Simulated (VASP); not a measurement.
GeS, 16 atoms in the cell. The typed cell holds 16 atoms: a = 5.640 Å, b = 5.640 Å, c = 10.440 Å, α = 90.00°, β = 90.00°, γ = 99.35°. 

```yaml
Program: VASP 6.6.1
Task: single point
Functional: PBEsol
Potentials_or_basis: VASP PAW PBE potentials, release 64 (Ge_d, S)
Cutoff: 520 eV
k_mesh: 2 × 2 × 1, shifted
Occupations: fermi-dirac, width 0.02 eV
Spin: no spin polarisation
Dipole_correction: no
Further_INCAR_settings: LREAL = Auto; ALGO = Fast; EDIFF = 1e-06; NBANDS = 94
```

Potentials or basis: VASP PAW PBE potentials, release 64 (Ge_d, S).

Run with:

```sh
$ cat potpaw_PBE.64/Ge_d/POTCAR potpaw_PBE.64/S/POTCAR > POTCAR
$ mpirun -np 1 vasp_std > vasp.out
```

Hardware: 1 thread of Intel(R) Xeon(R) Platinum 8488C (Sapphire Rapids) (shared host).

Task: Estimate the wall time of this run.

Result: Wall time 2.9 min on 1 thread of Intel(R) Xeon(R) Platinum 8488C (Sapphire Rapids) (shared host), peak memory 0.36 GiB. Counts: scf iterations 26, k points 2.
